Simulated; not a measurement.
## Two states of LiMnO₂

```
Li Mn O
1.0
     2.83632    0.00000    0.00000
     0.00000    4.59917    0.00000
     0.00000    0.00000    5.80911
Li Mn O
2 2 4
Direct
  0.25000 0.25000 0.12500
  0.75000 0.75000 0.87500
  0.25000 0.25000 0.64300
  0.75000 0.75000 0.35700
  0.25000 0.75000 0.13600
  0.75000 0.25000 0.86400
  0.25000 0.75000 0.60000
  0.75000 0.25000 0.40000
```

Single point with PBE, with U_eff = 1.26 eV on Mn d (all-electron-ortho-atomic projectors). Cutoff 420 eV, PAW datasets, 6×4×3 Γ-centred k mesh, fermi-dirac filling (width 0.1 eV).

State A: Mn3 up, Mn4 down (collinear spin). State B: Mn3 up, Mn4 up (collinear spin).

Q: Which state is lower, and how do they differ?

A: State A is lower by 4.6 meV an atom at zero smearing.

| state | free energy (meV/atom) | largest moment in a small sphere (μB) | net moment (μB/cell) | gap on mesh (eV) | pressure (GPa) | largest force (eV/Å) |
| --- | --- | --- | --- | --- | --- | --- |
| A | 0.0 | 3.19 | 0.00 | 0.90 | -1.3 | 0.71 |
| B | 4.5 | 3.22 | 8.00 | 0.69 | -0.7 | 0.59 |

Origin: a database entry at a rescaled volume. Caveats: the mesh misses a band edge that the path finds; an odd or shifted mesh can miss the band edges, so this level's true gap may be smaller.

Of two timed runs behind this (inputs of 8 atoms), the shorter took 68 s of wall time and the longer 92 s, on one thread (processor not recorded). The program was a development build.
